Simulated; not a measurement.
Runs of the program on TiAs. The structure is hexagonal, space group P6_3/mmc (No. 194). Conventional cell: a = 3.680 Å, b = 3.680 Å, c = 6.024 Å, α = 90.00°, β = 90.00°, γ = 120.00°. As (site symmetry -6m2) is surrounded by 6 Ti at 2.60 Å. Ti (site symmetry -3m) is surrounded by 6 As at 2.60 Å. The cell is a database's computed one.

| task | level | cell | k mesh | cutoff (eV) | points for each segment of the path | gap on the mesh (eV) | pressure (GPa) | relaxed volume (Å³/atom) |
| --- | --- | --- | --- | --- | --- | --- | --- | --- |
| band structure | r2SCAN | as given | 8 × 8 × 5 | 500 | 14 | none | -0.1 | - |
| relaxation of cell and atoms | BLYP+D4 | relaxed | 8 × 8 × 5 | 420 | - | none | 0.0 | 17.72 |
| phonons | LDA | as given | 6 × 6 × 4 | 420 | - | none | - | - |
| band structure | LDA | as given | 8 × 8 × 5 | 420 | 14 | none | -6.8 | - |
| relaxation of cell and atoms | BLYP | relaxed | 8 × 8 × 5 | 420 | - | none | 0.0 | (b) |
| relaxation of cell and atoms | LDA | relaxed | 8 × 8 × 5 | 420 | - | none | 0.0 | 16.63 |
| phonons | PBEsol | as given | 6 × 6 × 4 | 420 | - | none | - | - |
| relaxation of cell and atoms | PBEsol | relaxed | 8 × 8 × 5 | 420 | - | none | 0.0 | (a) |

Alike in all rows: potentials or basis built-in PAW; no spin polarisation; smearing fermi-dirac 0.05 eV.

Problem. Estimate the missing entries.

Solution. (a) 17.07; (b) 18.71.

Caveats: the PAW data sets come from PBE, with cores solved anew for the run's functional, which leaves a small shift of forces and pressure; the plane-wave basis is chosen anew once the cell has moved, so the energies of steps on either side of that aren't comparable (some runs); pairwise dispersion overbinds metals, which lowers pressure and volume (some runs).

A k mesh can miss the band edges, and the runs leave out spin-orbit coupling on As.

A gap of «none» marks a metal or a gap under the smearing width.

Runs at the PBE level aren't shown here.

Timing: 8 timed runs behind this took 7.2 to 33 s of wall time each (median 13 s), on one thread of Intel Xeon at 2.3 GHz. For example: LDA band structure (4 atoms), 7.2 s; BLYP+D4 cell relaxation (4 atoms), 12 s; BLYP cell relaxation (4 atoms), 13 s; PBEsol cell relaxation (4 atoms), 13 s; PBEsol phonon run, 33 s; LDA phonon run, 33 s. Launch command: `dft run input.yaml --threads 1 --pin off --max-ram 3584MiB --backend cpu --events-out ev --progress --plain --runs-dir out`. The times give a sense of scale, and aren't a controlled comparison. The hosts were shared, and the program was a development build.
